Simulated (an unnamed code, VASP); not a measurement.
# Cross-check of PbF2 (Fluorocronite) between VASP and the unnamed code, part 2 of 2

Aim: how closely do two programs agree when they are given the same cell, functional and k mesh? The cell is taken from a series of runs on this material, whose earlier steps may have relaxed, scaled, displaced or heated it; both programs get it as it stands.

VASP 6.6.1 and the unnamed code.

So far: The starting structure; VASP: relaxation of cell and atoms, PBEsol.

## 3. The unnamed code: relaxation of cell and atoms, PBEsol

Level of this step: the unnamed code beside VASP: Kohn-Sham DFT, plane waves, PBEsol (unnamed code).

The unnamed code runs on its default PAW (the set named soft_2) files.

The same cell, functional, mesh and smearing now go to the unnamed code, which takes its cutoff from its data sets.

The input, input.yaml:

```yaml
crystal:
  lattice:
    - [0.0, 2.96985, 2.96985]
    - [2.96985, 0.0, 2.96985]
    - [2.96985, 2.96985, 0.0]
  atoms:
    - { symbol: Pb, position: [0.0, 0.0, 0.0] }
    - { symbol: F, position: [0.25, 0.25, 0.25] }
    - { symbol: F, position: [0.75, 0.75, 0.75] }
kpoints:
  mp_grid: { grid: [6, 6, 6] }
hamiltonian:
  xc: pbesol
scf:
  occupations: { method: gaussian, width: 0.02 }
output:
  forces: true
  stress: true
  eigenvalues: true
relax:
  adjacent_minimum: "off"
  f_tol: 0.005
  max_steps: 60
  cell: { stress_tol: 0.03 }
```

Launch:

```sh
> dft run input.yaml --threads 4 --pin off --max-ram 8192MiB --backend cpu --events-out ev --progress --plain --runs-dir out
```

Numbers of over 12 decimals in the logs are rounded to 6 here.

The program printed:

```text
Engine: dft, aarch64-unknown-linux-gnu
Pseudopotentials: kind: paw
Pseudopotential: Pb, paw, valence charge 14, recommended cutoff 420 eV (normal), Pb.paw
Pseudopotential: F, paw, valence charge 7, recommended cutoff 420 eV (normal), F.paw
Functional definition: PBEsol
  exchange = pbesol_x
  correlation = pbesol_c
Crystal: 3 atoms, lattice volume = 52.388 Å³
Basis set: ecut = 420 eV, 965 PW (Γ), exchange–correlation on 60×60×60 points (8 copies of the dense FFT grid, shifted against one another)
Bands: 18, of which v1, the nominal top of the filled ones, is band 14 counted from 1 (13 counted from 0)
Symmetry: 48 space group operations
Space group: Fm-3m (ITA 225), of the structure as read, at distance tolerance 3.7e-5 Å
k-points: 16 of 216
Non-local potential: Pb, projectors of the file, l = 0: 2, l = 1: 2, l = 2: 2, l = 3: 2
Non-local potential: F, projectors of the file, l = 0: 2, l = 1: 2, l = 2: 1
PAW form: soft (Blöchl's): semilocal exchange-correlation on the pseudo side does not see the compensation charge
PAW frozen core: Pb, regenerated for the run's functional, and the local potential with it (the file was generated under x = pbe(κ = 0.804, μ = 0.219515), c = pbe(β = 0.066725))
PAW frozen core: F, regenerated for the run's functional, and the local potential with it (the file was generated under x = pbe(κ = 0.804, μ = 0.219515), c = pbe(β = 0.066725))
PAW one-centre angular grid: Pb, 590 points (default); XC on 64 Gauss nodes
PAW one-centre angular grid: F, 110 points (default); XC on 64 Gauss nodes
Initial density: superposition of atomic densities (neutral atoms: chi_scale 0, normalization atom), corrected by the library's trained network
Initial wavefunctions: pseudopotential atomic-orbital guess
Functional: x = pbesol(κ = 0.804, μ = 0.123457), c = pbesol(β = 0.046)
SCF iter   1: F=—  HF=-13357.252085 eV  |F-HF|=—  |Δ(HF+E_count)|=         —  Δρ=1.46e-2  dr2=7.64e-2  ethr=1.77e-3  ⟨swp⟩=6.0  Hψ=1417  notcnv=0
preconditioner: auto → none  [insulator: Δε(μ)=4.162 eV  Ē_g=16.908 eV  σ=0.020 eV  W_gap=1.00  n_scr=14 (ndim 8)  ℏωp=27.1 eV  f_vac=0.132  D(μ)=0.00/eV (n_scr^D=0)  ε∞_Penn≈3.6]
SCF iter   2: F=—  HF=-13357.241047 eV  |F-HF|=—  |Δ(HF+E_count)|=   1.10e-2  Δρ=9.91e-3  dr2=3.28e-2  ethr=2.73e-4  ⟨swp⟩=2.2  Hψ=709  notcnv=0
SCF iter   3: F=—  HF=-13357.231858 eV  |F-HF|=—  |Δ(HF+E_count)|=   9.19e-3  Δρ=5.41e-4  dr2=1.08e-4  ethr=1.17e-4  ⟨swp⟩=2.1  Hψ=504  notcnv=0
SCF iter   4: F=—  HF=-13357.231885 eV  |F-HF|=—  |Δ(HF+E_count)|=   2.71e-5  Δρ=1.59e-4  dr2=6.20e-6  ethr=3.85e-7  ⟨swp⟩=2.0  Hψ=539  notcnv=0
SCF iter   5: F=—  HF=-13357.231879 eV  |F-HF|=—  |Δ(HF+E_count)|=   6.37e-6  Δρ=6.14e-5  dr2=2.44e-6  ethr=2.21e-8  ⟨swp⟩=2.0  Hψ=480  notcnv=0
SCF iter   6: F=—  HF=-13357.231878 eV  |F-HF|=—  |Δ(HF+E_count)|=   1.08e-6  Δρ=1.46e-5  dr2=1.21e-7  ethr=8.71e-9  ⟨swp⟩=2.0  Hψ=456  notcnv=0
SCF iter   7: F=-13357.231878 eV  HF=-13357.231878 eV  |F-HF|=7.11e-10  |Δ(HF+E_count)|=   4.66e-8  Δρ=1.33e-6  dr2=1.04e-9  ethr=3.57e-10  ⟨swp⟩=5.0  Hψ=1230  notcnv=0
SCF 1 converged in 7 iterations: F = -13357.231878 eV  dr2 = 1.04e-9
  greatest PAW one-centre occupation: 0.984 electrons in one spin orbital (limit 2), on the Pb atom at site 0 (counted from 0), in its partial waves of l = 2
relax step   1: F+E_penalty+E_count = -13357.23187766 eV  Δ(F+E_penalty+E_count) = +0.000e0 eV  max|allowed force component| = 2.467e-17 eV/Å  Δτ_max = 0.0000 Å  P = -1.520 GPa  Ω = 52.388 Å³  (7 SCF iters, dr2 threshold 1.00e-7 eV, accepted)
[...]
relax step   4: F+E_penalty+E_count = -13357.23990646 eV  Δ(F+E_penalty+E_count) = -8.147e-5 eV  max|allowed force component| = 9.252e-17 eV/Å  Δτ_max = 0.0000 Å  P = -0.001 GPa  Ω = 51.385 Å³  energy of the carried Pulay correction = +3.196e-3 eV  (4 SCF iters, dr2 threshold 3.93e-9 eV, accepted)
[...]
relax step   5: F+E_penalty+E_count = -13357.23747071 eV  Δ(F+E_penalty+E_count) = +2.436e-3 eV  max|allowed force component| = 9.946e-17 eV/Å  Δτ_max = 0.0000 Å  P = -0.118 GPa  Ω = 51.385 Å³  stress off target by 1.18e-1 GPa  SCF on the basis re-selected at this cell (its energy is not comparable with the rows above)  (5 SCF iters)
[...]
relax step   6: F+E_penalty+E_count = -13357.23772666 eV  Δ(F+E_penalty+E_count) = -2.560e-4 eV  max|allowed force component| = 9.329e-17 eV/Å  Δτ_max = 0.0000 Å  P = -0.004 GPa  Ω = 51.312 Å³  energy of the carried Pulay correction = +2.280e-4 eV  (4 SCF iters, dr2 threshold 3.48e-8 eV, accepted)
[...]
relax step   7: F+E_penalty+E_count = -13357.23730277 eV  Δ(F+E_penalty+E_count) = +4.239e-4 eV  max|allowed force component| = 1.056e-16 eV/Å  Δτ_max = 0.0000 Å  P = -0.011 GPa  Ω = 51.312 Å³  stress off target by 1.06e-2 GPa  SCF on the basis re-selected at this cell (its energy is not comparable with the rows above)  (6 SCF iters)
basis re-selected at this cell: Δ(F+E_penalty+E_count) = +4.239e-4 eV, ΔP = -0.007 GPa vs the last step (what re-selecting the basis moved, of the pressure what is left beyond the Pulay correction that the steps carried, after the strain that the cell walked since its last selection, with what the two solves' SCF thresholds leave and, on support functions, any second-order correction that the steps lacked; it is no m [...]
SCF converged after 6 iterations
Free energy (F): -13357.237303 eV
Harris-Foulkes:  -13357.237303 eV  (|F-HF|=1.82e-12)
Internal energy: -13357.237303 eV  (E = F + TS)
E sigma→0 (E₀):  -13357.237303 eV
Fermi energy:    7.243314 eV
--- Per-component energies (eV) ---
  E_band       = -121.617664
  E_kinetic    = 697.399790
  E_local      = -2236.244725  (includes V_loc(G=0)·N_el)
  E_nonlocal   = 499.833945
  E_hartree    = 856.232903
  E_xc         = -377.249861
  E_vxc        = -336.411703  (∫ρ·V_xc dr)
  E_paw        = -10638.045287  (= ΣΔE_a)
  E_vpaw       = -458.664830  (= ΣTr[D̂ρ^β])
  E_aug_tail   = 0.004044  (compensation charges beyond the density's cutoff)
  E_ewald      = -2159.315115
  E_core_change = 0.147002  (= ΣΔE_core)
  E_smearing   = -0.000000  (= −TS)
  E_closure    = 0.000000  (closes the sum)
  Σ components = -13357.237303   (vs F -13357.237303, Δ=0.00e0)
--- Forces (eV/Å), atoms counted from 1 ---
  atom   1  Pb    -0.00000000     0.00000000    -0.00000000
  atom   2  F     -0.00000000    -0.00000000    -0.00000000
  atom   3  F      0.00000000     0.00000000     0.00000000
  max |Σ_I F_I| component: 2.31e-17 eV/Å
--- Stress (GPa, compression-positive) ---
       -0.010576      -0.000000       0.000000
       -0.000000      -0.010576      -0.000000
        0.000000      -0.000000      -0.010576
  P = ⅓ Tr σ = -0.0106 GPa (-0.106 kbar)
--- Band table (eV; the first three rows and the last of 16) ---
  k-point 0: bands = [... 10 lower, 2.5213, 3.0246, 3.0246, 3.0246, 11.7911, 11.7911, 11.7911, 15.6491]
  k-point 1: bands = [... 10 lower, 2.4625, 2.9826, 2.9826, 3.7050, 10.9778, 12.0200, 12.0200, 17.0769]
  k-point 2: bands = [... 10 lower, 2.3493, 2.8988, 2.8988, 4.6570, 10.2241, 12.4894, 12.4894, 18.2219]
  k-point 15: bands = [... 10 lower, 2.8319, 3.4070, 3.5223, 5.0652, 10.2668, 11.9632, 12.6036, 14.8116]
--- Relaxed structure (5 steps of the walk, 5 accepted, 2 SCFs on fresh bases) ---
  F+E_penalty+E_count = -13357.23730277 eV   max|allowed force component| = 1.056e-16 eV/Å   (the final SCF, on the basis selected at the relaxed cell)
  cell:  # Å, volume = 51.3117 Å³
    - [0, 2.949366, 2.949366]
    - [2.949366, 0, 2.949366]
    - [2.949366, 2.949366, 0]
  atoms:
    - { symbol: Pb, position: [0, 0, 0] }
    - { symbol: F, position: [0.25, 0.25, 0.25] }
    - { symbol: F, position: [0.75, 0.75, 0.75] }
```

Elapsed: 2.1 s, on 4 threads of Arm Neoverse V2, shared host; peak memory 0.32 GiB.

In the SCF lines HF is the Harris–Foulkes energy and dr2 the Hartree energy of the density residual, in eV; the loop may stop once dr2 is under the threshold and the program's other checks hold. Hψ counts applications of the Hamiltonian.

## 4. Side by side

Known differences besides the potentials themselves: the cutoff is 420 eV in the unnamed code and 600 eV in VASP; the unnamed code makes its cores anew for this functional, VASP keeps those of its PBE data sets; the unnamed code adds a Pulay correction to the stress that steers its cell, VASP none. Total energies have different zeros and are not compared.

Compared:

| quantity | unnamed code | VASP | difference |
| --- | --- | --- | --- |
| volume (Å³) | 51.31 | 51.14 | +0.33 % |
| edge a after relaxation, in the typed setting (Å) | 4.171 | 4.167 | +0.11 % |

## 5. Outcome

```yaml
difference_in_volume_relaxation_of_cell_and_atoms_pbesol: 0.33 %
```

The difference in volume is 0.33 % (relaxation of cell and atoms, PBEsol), within the 1.2 % picked in this series as the mark of a large difference, as far as the stopping tolerances let one tell. Such differences can come from data sets, numerical settings and the points named under the comparisons, not from the functional's error against experiment.

[Lines on the potential files, build, host, timing and source positions are cut from VASP's logs without a mark.]

[Logs are printed without paths, hosts, clocks, repeated set-up lines and the standing remarks that a program may print on its own settings, such as how far it seeks lower states.]

[Hosts, paths, dates, database ids (printed as entryN), source tags and the programs' standing remarks are cut or masked in the printed files.]

[VASP runs that did not converge can be left out without a line of their own.]
